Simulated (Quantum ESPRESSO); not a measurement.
# MgZnO2 (R-3m) in Quantum ESPRESSO: settings compared

One crystal, MgZnO2, is run at these levels: LDA, PBEsol; tasks: band structure.

Everything below comes from runs of Quantum ESPRESSO 7.5. Logs are shortened: lines on timing, memory, paths and dates and some standing lists are left out, and cuts for length are marked.

### Step 1. The structure

Symmetry: R-3m, No. 166, trigonal system. The conventional cell has a = 3.044 Å, b = 3.044 Å, c = 14.839 Å, α = 90.00°, β = 90.00°, γ = 120.00°. Around Zn (site symmetry -3m) lie 6 O at 2.17 Å. Mg (site symmetry -3m) is surrounded by 6 O at 2.12 Å. O (site symmetry 3m) is surrounded by 3 Mg at 2.12 Å and 3 Zn at 2.17 Å.

The cell comes from a database or a generator and needn't be the stable form of this composition.

### Step 2. Band structure, LDA

Input file pw.in:

```
&CONTROL
  calculation = 'scf'
  prefix = 'pwscf'
  outdir = './tmp'
  pseudo_dir = './pseudo'
  tprnfor = .true.
  tstress = .true.
  disk_io = 'low'
/
&SYSTEM
  ibrav = 0
  celldm(1) = 8
  nat = 4
  ntyp = 3
  ecutwfc = 56
  ecutrho = 448
  nbnd = 30
  occupations = 'smearing'
  smearing = 'fd'
  degauss = 0.00367493
/
&ELECTRONS
  conv_thr = 8d-10
  electron_maxstep = 120
  mixing_beta = 0.5
/
ATOMIC_SPECIES
Zn    65.3800 zn_lda_v1.uspp.F.UPF
Mg    24.3050 mg_lda_v1.4.uspp.F.UPF
O     15.9990 o_lda_v1.2.uspp.F.UPF
CELL_PARAMETERS alat
  0.3594764574005   0.2075438294340   1.1684342177310
 -0.3594764574005   0.2075438294340   1.1684342177310
  0.0000000000000  -0.4150876588916   1.1684342177310
ATOMIC_POSITIONS crystal
Zn     0.5000000000    0.5000000000    0.5000000000
Mg     0.0000000000    0.0000000000    0.0000000000
O      0.7470870000    0.7470870000    0.7470870000
O      0.2529130000    0.2529130000    0.2529130000
K_POINTS automatic
10 10 10 0 0 0
```

Input file bands.in:

```
&CONTROL
  calculation = 'bands'
  prefix = 'pwscf'
  outdir = './tmp'
  pseudo_dir = './pseudo'
  disk_io = 'low'
  verbosity = 'high'
/
&SYSTEM
  ibrav = 0
  celldm(1) = 8
  nat = 4
  ntyp = 3
  ecutwfc = 56
  ecutrho = 448
  nbnd = 30
  occupations = 'smearing'
  smearing = 'fd'
  degauss = 0.00367493
/
&ELECTRONS
  conv_thr = 1d-08
  electron_maxstep = 120
  mixing_beta = 0.5
  diago_full_acc = .true.
  startingwfc = 'random'
/
ATOMIC_SPECIES
Zn    65.3800 zn_lda_v1.uspp.F.UPF
Mg    24.3050 mg_lda_v1.4.uspp.F.UPF
O     15.9990 o_lda_v1.2.uspp.F.UPF
CELL_PARAMETERS alat
  0.3594764574005   0.2075438294340   1.1684342177310
 -0.3594764574005   0.2075438294340   1.1684342177310
  0.0000000000000  -0.4150876588916   1.1684342177310
ATOMIC_POSITIONS crystal
Zn     0.5000000000    0.5000000000    0.5000000000
Mg     0.0000000000    0.0000000000    0.0000000000
O      0.7470870000    0.7470870000    0.7470870000
O      0.2529130000    0.2529130000    0.2529130000
K_POINTS crystal
60
 0.0000000000  0.0000000000  0.0000000000 1
 0.0625000000  0.0000000000  0.0000000000 1
 0.1250000000  0.0000000000  0.0000000000 1
 0.1875000000  0.0000000000  0.0000000000 1
 0.2500000000  0.0000000000  0.0000000000 1
 0.3125000000  0.0000000000  0.0000000000 1
 0.3750000000  0.0000000000  0.0000000000 1
 0.4375000000  0.0000000000  0.0000000000 1
 0.5000000000  0.0000000000  0.0000000000 1
 0.5000000000  0.0375401139 -0.0375401139 1
 0.5000000000  0.0750802277 -0.0750802277 1
 0.5000000000  0.1126203416 -0.1126203416 1
 0.5000000000  0.1501604554 -0.1501604554 1
 0.5000000000  0.1877005693 -0.1877005693 1
 0.8122994307  0.5000000000  0.1877005693 1
 0.7775994940  0.5000000000  0.2224005060 1
 0.7428995572  0.5000000000  0.2571004428 1
 0.7081996205  0.5000000000  0.2918003795 1
 0.6734996837  0.5000000000  0.3265003163 1
 0.6387997470  0.5000000000  0.3612002530 1
 0.6040998102  0.5000000000  0.3959001898 1
 0.5693998735  0.5000000000  0.4306001265 1
 0.5346999367  0.5000000000  0.4653000633 1
 0.5000000000  0.5000000000  0.5000000000 1
 0.3750000000  0.3750000000  0.3750000000 1
 0.2500000000  0.2500000000  0.2500000000 1
 0.1250000000  0.1250000000  0.1250000000 1
 0.0000000000  0.0000000000  0.0000000000 1
 0.0312591168  0.0000000000 -0.0312591168 1
 0.0625182336  0.0000000000 -0.0625182336 1
 0.0937773504  0.0000000000 -0.0937773504 1
 0.1250364671  0.0000000000 -0.1250364671 1
 0.1562955839  0.0000000000 -0.1562955839 1
 0.1875547007  0.0000000000 -0.1875547007 1
 0.2188138175  0.0000000000 -0.2188138175 1
 0.2500729343  0.0000000000 -0.2500729343 1
 0.2813320511  0.0000000000 -0.2813320511 1
 0.3125911679  0.0000000000 -0.3125911679 1
 0.3438502846  0.0000000000 -0.3438502846 1
 0.6561497154  0.3438502846  0.0000000000 1
 0.6249197723  0.3750802277  0.0000000000 1
 0.5936898292  0.4063101708  0.0000000000 1
 0.5624598861  0.4375401139  0.0000000000 1
 0.5312299431  0.4687700569  0.0000000000 1
 0.5000000000  0.5000000000  0.0000000000 1
 0.6561497154  0.6561497154  0.1877005693 1
 0.6405347438  0.6405347438  0.2189305123 1
 0.6249197723  0.6249197723  0.2501604554 1
 0.6093048008  0.6093048008  0.2813903985 1
 0.5936898292  0.5936898292  0.3126203416 1
 0.5780748577  0.5780748577  0.3438502846 1
 0.5624598861  0.5624598861  0.3750802277 1
 0.5468449146  0.5468449146  0.4063101708 1
 0.5312299431  0.5312299431  0.4375401139 1
 0.5156149715  0.5156149715  0.4687700569 1
 0.5000000000  0.5000000000  0.5000000000 1
 0.5000000000  0.0000000000  0.0000000000 1
 0.6040998102  0.1146167615  0.1146167615 1
 0.7081996205  0.2292335231  0.2292335231 1
 0.8122994307  0.3438502846  0.3438502846 1
```

Potentials or basis: GBRV 1.5 LDA.

Run with:

```sh
OMP_NUM_THREADS=1 mpirun -n 2 pw.x -nk 2 -in pw.in > pw.out
OMP_NUM_THREADS=1 mpirun -n 2 pw.x -nk 2 -in bands.in > bands.out
```

pw.out:

```text
This program is part of the open-source Quantum ESPRESSO suite
     for quantum simulation of materials; please cite
         "P. Giannozzi et al., J. Phys.:Condens. Matter 21 395502 (2009);
         "P. Giannozzi et al., J. Phys.:Condens. Matter 29 465901 (2017);
         "P. Giannozzi et al., J. Chem. Phys. 152 154105 (2020);
     in publications or presentations arising from this work. More details at

     Message from routine setup:
     using ibrav=0 with symmetry is DISCOURAGED, use correct ibrav instead

     K-points division:     npool     =       2
     Subspace diagonalization in iterative solution of the eigenvalue problem:
     a serial algorithm will be used

     G-vector sticks info
     --------------------
     sticks:   dense  smooth     PW     G-vecs:    dense   smooth      PW
     Sum        1953     969    321                42969    15219    2917

     Using Slab Decomposition

     bravais-lattice index     =            0
     lattice parameter (alat)  =       8.0000  a.u.
     unit-cell volume          =     267.7970 (a.u.)^3
     number of atoms/cell      =            4
     number of atomic types    =            3
     number of electrons       =        42.00
     number of Kohn-Sham states=           30
     kinetic-energy cutoff     =      56.0000  Ry
     charge density cutoff     =     448.0000  Ry
     scf convergence threshold =      8.0E-10
     mixing beta               =       0.5000
     number of iterations used =            8  plain     mixing
     Exchange-correlation= SLA  PZ   NOGX NOGC
                           (   1   1   0   0   0   0   0)

     celldm(1)=   8.000000  celldm(2)=   0.000000  celldm(3)=   0.000000
     celldm(4)=   0.000000  celldm(5)=   0.000000  celldm(6)=   0.000000

     crystal axes: (cart. coord. in units of alat)
               a(1) = (   0.359476   0.207544   1.168434 )
               a(2) = (  -0.359476   0.207544   1.168434 )
               a(3) = (   0.000000  -0.415088   1.168434 )

     reciprocal axes: (cart. coord. in units 2 pi/alat)
               b(1) = (  1.390912  0.803043  0.285282 )
               b(2) = ( -1.390912  0.803043  0.285282 )
               b(3) = (  0.000000 -1.606086  0.285282 )

     PseudoPot. # 1 for Zn read from file:
     zn_lda_v1.uspp.F.UPF
     Pseudo is Ultrasoft, Zval = 20.0
     Generated by new atomic code, or converted to UPF format
     Using radial grid of  943 points,  6 beta functions with:
                l(1) =   0
                l(2) =   0
                l(3) =   1
                l(4) =   1
                l(5) =   2
                l(6) =   2
     Q(r) pseudized with  8 coefficients,  rinner =    1.100   1.100   1.100
                                                       1.100   1.100

     PseudoPot. # 2 for Mg read from file:
     mg_lda_v1.4.uspp.F.UPF
     Pseudo is Ultrasoft, Zval = 10.0
     Generated by new atomic code, or converted to UPF format
     Using radial grid of  821 points,  7 beta functions with:
                l(1) =   0
                l(2) =   0
                l(3) =   0
                l(4) =   1
                l(5) =   1
                l(6) =   2
                l(7) =   2
     Q(r) pseudized with  8 coefficients,  rinner =    1.200   1.200   1.200
                                                       1.200   1.200

     PseudoPot. # 3 for O  read from file:
     o_lda_v1.2.uspp.F.UPF
     Pseudo is Ultrasoft + core correction, Zval =  6.0
     Generated by new atomic code, or converted to UPF format
     Using radial grid of  737 points,  5 beta functions with:
                l(1) =   0
                l(2) =   0
                l(3) =   1
                l(4) =   1
                l(5) =   2
     Q(r) pseudized with  8 coefficients,  rinner =    0.900   0.900   0.900
                                                       0.900   0.900

     atomic species   valence    mass     pseudopotential
     Zn               20.00    65.38000     Zn( 1.00)
     Mg               10.00    24.30500     Mg( 1.00)
     O                 6.00    15.99900     O ( 1.00)

     12 Sym. Ops., with inversion, found

   Cartesian axes

     site n.     atom                  positions (alat units)
         1        Zn     tau(   1) = (   0.0000000  -0.0000000   1.7526513  )
         2        Mg     tau(   2) = (   0.0000000   0.0000000   0.0000000  )
         3        O      tau(   3) = (   0.0000000  -0.0000000   2.6187660  )
         4        O      tau(   4) = (  -0.0000000  -0.0000000   0.8865366  )

     number of k points=   116  Fermi-Dirac smearing, width (Ry)=  0.0037

     Number of k-points >= 100: set verbosity='high' to print them.

     Dense  grid:    42969 G-vectors     FFT dimensions: (  72,  72,  72)

     Smooth grid:    15219 G-vectors     FFT dimensions: (  48,  48,  48)

     Initial potential from superposition of free atoms

     starting charge      41.6997, renormalised to      42.0000
     Starting wfcs are   26 randomized atomic wfcs +    4 random wfcs

     Self-consistent Calculation

     iteration #  1     ecut=    56.00 Ry     beta= 0.50
     Davidson diagonalization with overlap
     ethr =  1.00E-02,  avg # of iterations =  4.5

     total energy              =    -650.72890631 Ry
     estimated scf accuracy    <       1.18891578 Ry

     iteration #  2     ecut=    56.00 Ry     beta= 0.50
     Davidson diagonalization with overlap
     ethr =  2.83E-03,  avg # of iterations =  2.0

     total energy              =    -651.09535092 Ry
     estimated scf accuracy    <       0.61184975 Ry

     iteration #  3     ecut=    56.00 Ry     beta= 0.50
     Davidson diagonalization with overlap
     ethr =  1.46E-03,  avg # of iterations =  2.0

     total energy              =    -651.20112184 Ry
     estimated scf accuracy    <       0.00775358 Ry

     iteration #  4     ecut=    56.00 Ry     beta= 0.50
     Davidson diagonalization with overlap
     ethr =  1.85E-05,  avg # of iterations =  2.5

     total energy              =    -651.20179946 Ry
     estimated scf accuracy    <       0.00109124 Ry

     iteration #  5     ecut=    56.00 Ry     beta= 0.50
     Davidson diagonalization with overlap
     ethr =  2.60E-06,  avg # of iterations =  2.4

     total energy              =    -651.20206396 Ry
     estimated scf accuracy    <       0.00012993 Ry

     iteration #  6     ecut=    56.00 Ry     beta= 0.50
     Davidson diagonalization with overlap
     ethr =  3.09E-07,  avg # of iterations =  2.0

     total energy              =    -651.20208214 Ry
     estimated scf accuracy    <       0.00000398 Ry

     iteration #  7     ecut=    56.00 Ry     beta= 0.50
     Davidson diagonalization with overlap
     ethr =  9.48E-09,  avg # of iterations =  2.0

     total energy              =    -651.20208261 Ry
     estimated scf accuracy    <       0.00000176 Ry

     iteration #  8     ecut=    56.00 Ry     beta= 0.50
     Davidson diagonalization with overlap
     ethr =  4.19E-09,  avg # of iterations =  2.0

     total energy              =    -651.20208298 Ry
     estimated scf accuracy    <       0.00000006 Ry

     iteration #  9     ecut=    56.00 Ry     beta= 0.50
     Davidson diagonalization with overlap
     ethr =  1.40E-10,  avg # of iterations =  2.0

     total energy              =    -651.20208299 Ry
     estimated scf accuracy    <          1.3E-09 Ry

     iteration # 10     ecut=    56.00 Ry     beta= 0.50
     Davidson diagonalization with overlap
     ethr =  3.04E-12,  avg # of iterations =  2.0

     End of self-consistent calculation

     Number of k-points >= 100: set verbosity='high' to print the bands.

     the Fermi energy is    10.4403 ev

!    total energy              =    -651.20208299 Ry
     estimated scf accuracy    <          3.0E-10 Ry
     smearing contrib. (-TS)   =      -0.00000000 Ry
     internal energy E=F+TS    =    -651.20208299 Ry

     The total energy is F=E-TS. E is the sum of the following terms:
     one-electron contribution =    -479.08412162 Ry
     hartree contribution      =     255.90732315 Ry
     xc contribution           =     -72.64828700 Ry
     ewald contribution        =    -355.37699752 Ry

     convergence has been achieved in  10 iterations

     Forces acting on atoms (cartesian axes, Ry/au):

     atom    1 type  1   force =     0.00000000    0.00000000    0.00000000
     atom    2 type  2   force =    -0.00000000    0.00000000   -0.00000000
     atom    3 type  3   force =    -0.00000000   -0.00000000    0.00994409
     atom    4 type  3   force =    -0.00000000    0.00000000   -0.00994409

     Total force =     0.014063     Total SCF correction =     0.000013

     Computing stress (Cartesian axis) and pressure

          total   stress  (Ry/bohr**3)                   (kbar)     P=     -122.24
  -0.00081953   0.00000000  -0.00000000         -120.56        0.00       -0.00
  -0.00000000  -0.00081953  -0.00000000           -0.00     -120.56       -0.00
  -0.00000000  -0.00000000  -0.00085382           -0.00       -0.00     -125.60

=------------------------------------------------------------------------------=
   JOB DONE.
=------------------------------------------------------------------------------=
```

Wall time 2.8 min (2 MPI ranks of Arm Neoverse V1, shared host); peak memory 0.46 GiB.

Results:

* Free energy: -8860.0557 eV
* Pressure: -12.2 GPa
* Largest force: 0.256 eV/Å
* Band gap on the k mesh: 2.36 eV, indirect (least direct gap 2.68 eV)
* Band gap along the path: 2.36 eV, indirect (least direct gap 2.68 eV)

Forces on the atoms (eV/Å):
```
Zn   0.000  0.000  0.000
Mg   0.000  0.000  0.000
O    0.000  0.000  0.256
O    0.000  0.000 -0.256
```

Levels at the corners of the path, in eV from the valence-band top:
```
point  band 19  band 20  band 21  band 22  band 23  band 24
    Γ    -0.61    -0.33    -0.33     2.36     6.36    10.81
    L    -1.61    -1.22    -0.64     6.68     7.85    10.38
   B1    -2.51    -0.93    -0.73     7.04     8.93     9.02
    B    -2.51    -0.93    -0.73     7.04     8.93     9.02
    Z    -0.98     0.00     0.00     4.64     5.59    11.87
    Γ    -0.61    -0.33    -0.33     2.36     6.36    10.81
    X    -2.35    -0.94    -0.76     7.11     8.93     9.09
    Q    -2.35    -0.94    -0.76     7.11     8.93     9.09
    F    -1.95    -0.24    -0.15     5.82     6.30     9.95
   P1    -1.90    -0.50    -0.32     5.99     6.75    10.07
    Z    -0.98     0.00     0.00     4.64     5.59    11.87
    L    -1.61    -1.22    -0.64     6.68     7.85    10.38
    P    -1.90    -0.50    -0.32     5.99     6.75    10.07
```

Expect the measured gap to be larger: semilocal functionals such as LDA lack the derivative discontinuity.

### Step 3. Band structure, PBEsol

pw.in: that of step 2 with these lines changed.

```diff
@@ -27,5 +27,5 @@
 ATOMIC_SPECIES
-Zn    65.3800 zn_lda_v1.uspp.F.UPF
-Mg    24.3050 mg_lda_v1.4.uspp.F.UPF
-O     15.9990 o_lda_v1.2.uspp.F.UPF
+Zn    65.3800 zn_pbesol_v1.uspp.F.UPF
+Mg    24.3050 mg_pbesol_v1.4.uspp.F.UPF
+O     15.9990 o_pbesol_v1.2.uspp.F.UPF
 CELL_PARAMETERS alat
```

bands.in: that of step 2 with these lines changed.

```diff
@@ -28,5 +28,5 @@
 ATOMIC_SPECIES
-Zn    65.3800 zn_lda_v1.uspp.F.UPF
-Mg    24.3050 mg_lda_v1.4.uspp.F.UPF
-O     15.9990 o_lda_v1.2.uspp.F.UPF
+Zn    65.3800 zn_pbesol_v1.uspp.F.UPF
+Mg    24.3050 mg_pbesol_v1.4.uspp.F.UPF
+O     15.9990 o_pbesol_v1.2.uspp.F.UPF
 CELL_PARAMETERS alat
```

Potentials or basis: GBRV 1.5 PBEsol.

Run with:

```sh
OMP_NUM_THREADS=1 mpirun -n 2 pw.x -nk 2 -in pw.in > pw.out
OMP_NUM_THREADS=1 mpirun -n 2 pw.x -nk 2 -in bands.in > bands.out
```

Wall time 2.8 min (2 MPI ranks of Arm Neoverse V1, shared host); peak memory 0.48 GiB.

Results (log left out):

```
Free energy             : -8859.0374 eV
Pressure                : -6.2 GPa
Largest force           : 0.205 eV/Å
Band gap on the k mesh  : 2.33 eV, indirect (least direct gap 2.66 eV)
Band gap along the path : 2.33 eV, indirect (least direct gap 2.66 eV)
```

Forces in eV/Å, atoms in the order of the input:
```
Zn   0.000  0.000  0.000
Mg   0.000  0.000  0.000
O    0.000  0.000  0.205
O    0.000  0.000 -0.205
```

Stress tensor (GPa, compression positive):
```
-6.07  0.00  0.00
 0.00 -6.07  0.00
 0.00  0.00 -6.50
```

Levels at the corners of the path, in eV from the valence-band top:
```tsv
point	band 17	band 18	band 19	band 20	band 21	band 22	band 23	band 24	band 25	band 26
Γ	-0.63	-0.63	-0.62	-0.32	-0.32	2.33	6.34	10.91	13.90	13.90
L	-3.12	-2.58	-1.62	-1.21	-0.63	6.80	7.86	10.41	10.50	11.34
B1	-3.41	-2.53	-2.50	-0.92	-0.73	7.18	8.96	9.03	10.99	11.54
B	-3.41	-2.53	-2.50	-0.92	-0.73	7.18	8.96	9.03	10.99	11.54
Z	-3.06	-0.99	-0.99	0.00	0.00	4.65	5.58	11.92	12.09	14.33
Γ	-0.63	-0.63	-0.62	-0.32	-0.32	2.33	6.34	10.91	13.90	13.90
X	-3.36	-2.83	-2.34	-0.93	-0.75	7.25	8.94	9.11	10.98	11.38
Q	-3.36	-2.83	-2.34	-0.93	-0.75	7.25	8.94	9.11	10.98	11.38
F	-3.46	-1.99	-1.96	-0.24	-0.14	5.96	6.28	9.94	11.27	11.35
P1	-3.49	-1.99	-1.90	-0.50	-0.32	6.13	6.74	10.07	10.98	11.48
Z	-3.06	-0.99	-0.99	0.00	0.00	4.65	5.58	11.92	12.09	14.33
L	-3.12	-2.58	-1.62	-1.21	-0.63	6.80	7.86	10.41	10.50	11.34
P	-3.49	-1.99	-1.90	-0.50	-0.32	6.13	6.74	10.07	10.98	11.48
```
